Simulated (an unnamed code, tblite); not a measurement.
P2W: GFN2-xTB, run from Python

These are simulated results from tblite 0.8.0, not measurements. The cell began as a measured structure and was relaxed with r2SCAN in plane waves (unnamed code). All runs are without spin polarisation.

The symmetry is Cmc2_1 (No. 36, orthorhombic); a = 3.185 Å, b = 11.168 Å, c = 4.989 Å in the conventional setting, 14.79 Å³ an atom. P is surrounded by 1 P at 2.16 Å and 4 W at 2.49–2.50 Å; P is surrounded by 1 P at 2.16 Å and 3 W at 2.50–2.51 Å; W is surrounded by 7 P at 2.49–2.51 Å.

tblite solves periodic systems at the zone centre alone, so the script builds a cluster of 3×1×2 conventional cells (72 atoms), which folds in a coarse mesh of k points.

run.py reads:

```python
import json
from ase import Atoms
from ase.build import make_supercell
from ase.units import Bohr, GPa, Hartree
from tblite.interface import Calculator

atoms = Atoms(['P', 'P', 'P', 'P', 'W', 'W'],
              cell=[[1.592465, -5.583958, 0.0], [1.592465, 5.583958, 0.0], [0.0, 0.0, 4.989233]],
              scaled_positions=[[0.569151, 0.430849, 0.117462], [0.430849, 0.569151, 0.617462], [0.700594, 0.299406, 0.800432], [0.299406, 0.700594, 0.300432], [0.906649, 0.093351, -0.000895], [0.093351, 0.906649, 0.499105]],
              pbc=True)
cluster = make_supercell(atoms, [[3, 3, 0], [-1, 1, 0], [0, 0, 2]])
calc = Calculator('GFN2-xTB', cluster.numbers, cluster.positions / Bohr, lattice=cluster.cell[:] / Bohr, periodic=cluster.pbc)
calc.set('temperature', 0.02 / Hartree)
calc.set('max-iter', 150)
res = calc.singlepoint()
levels = res.get('orbital-energies') * Hartree
nv = round(res.get('orbital-occupations').sum() / 2)
cells = len(cluster) // len(atoms)
out = {'energy_per_cell': res.get('energy') * Hartree / cells, 'homo': levels[nv - 1], 'lumo': levels[nv],
       'stress': (-res.get('virial') * Hartree / cluster.get_volume() / GPa).tolist(), 'charges': res.get('charges')[:len(atoms)].tolist(), 'electrons': 2 * nv / cells}
json.dump(out, open('results.json', 'w'))
for key, value in out.items():
    print(key, value)
```

Command: `python run.py`.

What it printed:

```
------------------------------------------------------------
  cycle        total energy    energy error   density error
------------------------------------------------------------
      1     -183.5624998832  -1.8489432E+02   5.1883642E-01
      2      25.89248336905   2.0945498E+02   4.9073998E+00
      3     -182.0994619046  -2.0799195E+02   5.7626444E-01
      4     -184.0483044479  -1.9488425E+00   4.4581493E-01
      5     -160.7373860626   2.3310918E+01   4.6318806E-01
      6     -182.8060061483  -2.2068620E+01   4.7708906E-01
      7     -169.0393911118   1.3766615E+01   3.1120650E-01
      8     -182.2324702796  -1.3193079E+01   1.4230921E-01
      9     -185.4697688330  -3.2372986E+00   4.4054282E-02
     10     -185.5406057671  -7.0836934E-02   3.9196627E-02
     11     -185.5483003013  -7.6945342E-03   4.8554815E-02
     12     -185.5714550687  -2.3154767E-02   3.9720129E-02
     13     -185.5684866602   2.9684085E-03   5.6953476E-02
     14     -185.6410587176  -7.2572057E-02   3.3591035E-02
     15     -185.6563695125  -1.5310795E-02   2.4206685E-02
     16     -185.6899332159  -3.3563703E-02   3.3044213E-02
     17     -185.7230508521  -3.3117636E-02   1.2280090E-02
     18     -185.7274939525  -4.4431004E-03   9.4322363E-03
     19     -185.7304366212  -2.9426688E-03   1.0894315E-02
     20     -185.7344765741  -4.0399529E-03   4.2117772E-03
     21     -185.7347651889  -2.8861477E-04   3.6375389E-03
     22     -185.7347061337   5.9055150E-05   4.5422268E-03
     23     -185.7351279144  -4.2178072E-04   3.3858288E-03
     24     -185.7353223507  -1.9443626E-04   1.3004478E-03
     25     -185.7353489059  -2.6555211E-05   1.2375489E-03
     26     -185.7354328442  -8.3938234E-05   9.2789156E-04
     27     -185.7354686180  -3.5773837E-05   3.8406723E-04
     28     -185.7354706578  -2.0398176E-06   4.4236019E-04
     29     -185.7354699006   7.5718000E-07   4.3064182E-04
     30     -185.7354770438  -7.1431863E-06   1.9535995E-04
     31     -185.7354765560   4.8776351E-07   1.8083679E-04
     32     -185.7354776565  -1.1004859E-06   1.4683432E-04
     33     -185.7354779937  -3.3719743E-07   6.1416688E-05
     34     -185.7354779124   8.1355921E-08   8.3924996E-05
     35     -185.7354780370  -1.2467265E-07   9.0078471E-05
     36     -185.7354781113  -7.4219059E-08   2.9491628E-05
     37     -185.7354781294  -1.8144419E-08   3.4273429E-05
     38     -185.7354781677  -3.8249880E-08   1.2680906E-05
------------------------------------------------------------

energy_per_cell -421.17664957005513
homo -8.51365834069175
lumo -8.51365683979524
stress [[7.413423965224531, 4.519232648929136e-06, -2.9279781584857797e-06], [4.519232649381613e-06, -2.377371674759078, 2.0789143500575575e-06], [-2.927978158774086e-06, 2.0789143496064734e-06, -2.0895816101318125]]
charges [0.14772691360641993, 0.14773801157397198, 0.11397858228463736, 0.11396291465774311, -0.2617252181093165, -0.2617184457516518]
electrons 32.0
```

The cycle table is in hartree for the whole cluster, and the lines after it are in eV (the energy for one cell). The printed stress is in GPa and positive in compression, and the pressure is its mean diagonal.

GFN2-xTB gives no gap at the points read. On the same cell, plane-wave PBE (unnamed code, 8×8×6 k points and the special points) gives no gap (an overlap of 0.56 eV at the points read) and r2SCAN no gap (an overlap of 0.57 eV at the points read); on shared hosts these took about 25 and 53 core-seconds on the 6-atom cell. Spin-orbit coupling, left out in all these runs, can cut or reorder the gap by tenths of an eV, up to about 1 eV with Pb or Bi.

The same script was run on cells scaled at fixed shape and fractional coordinates:

```
volume (Å³/atom)  energy (meV/atom)  pressure (GPa, positive in compression)  gap (eV)
           13.01              134.1                                    27.94      0.00
           13.90               31.8                                    11.31      0.00
           14.79                0.0                                     0.98      0.00
           15.68               15.4                                    -6.11      0.02
           16.56               62.9                                   -10.91      0.01
```

A Birch-Murnaghan fit puts the minimum at 14.89 Å³/atom, 0.7 % above the given cell, with a bulk modulus of 136 GPa at fixed shape.

xTB was fitted mostly to molecules, and a small cluster samples few k points, so gaps, pressures and kinks along a curve can be far from a solid's.

Spin-orbit coupling is left out, which matters wherever the heavy atoms make up the band edges.
